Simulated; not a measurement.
**Stress against strain in MoSe2**

```yaml
crystal:
  lattice:
    - [1.64600, 0.95032, 6.46400]
    - [-1.64600, 0.95032, 6.46400]
    - [0.00000, -1.90064, 6.46400]
  atoms:
    - { symbol: Mo, position: [0.66670, 0.66670, 0.66670] }
    - { symbol: Se, position: [0.25037, 0.25037, 0.25037] }
    - { symbol: Se, position: [0.41670, 0.41670, 0.41670] }
```

Atoms are numbered in the order listed.

The geometry is COD entry 1528933, unchecked; take it as a test cell.

Theory: DFT, PBE, all-electron LAPW, scalar-relativistic.

The runs use a Γ-centred 13×13×13 k mesh, Fermi–Dirac smearing of 0.08 eV, basis error target 1 meV/atom, no spin polarisation.

The strain is applied along the Cartesian axes of the cell as listed (the other components stay zero). Fractional coordinates are held (clamped ions).

σ is the change of stress from the unstrained cell, whose pressure is 7.69 GPa (positive in compression); in σ tension is positive, so slopes are stress–strain coefficients at that pressure.

Only quantities that a quadratic follows smoothly over the whole series are listed; rougher ones are left out.

| εzz | σzz (GPa) | σxx (GPa) |
| --- | --- | --- |
| -0.0300 | -8.80 | -3.62 |
| -0.0100 | -2.81 | -1.13 |
| 0.0000 | 0.00 | 0.00 |
| 0.0100 | 2.69 | 1.05 |
| 0.0200 | 5.27 | 2.04 |
| 0.0300 | 7.73 | 2.96 |

Problem. Fit the series and read off the stiffness at zero strain.

Solution. Least-squares fits y = p0 + p1 x + p2 x² to the rows give σzz (GPa): p1 = 275, p2 = -590; σxx (GPa): p1 = 110, p2 = -360. So C33 = 275 GPa and C13 = 110 GPa, for these axes.

Problem. One run, at εzz = -0.0200, is withheld. Predict its row.

Solution. The fits give -5.75, -2.34; the run gave -5.74, -2.33.

Run times: 7 timed runs behind this (inputs of 3 atoms) took 2.8 to 5.8 min of wall time each (median 3.2 min), on one thread of Arm Neoverse V2 or Intel Xeon 6975P-C (Granite Rapids). Launch command: `dft run input.yaml --threads 1 --pin off --max-ram 4096MiB --backend cpu --events-out ev --progress --plain --runs-dir out`. The hosts were shared with other jobs. The program was a development build.
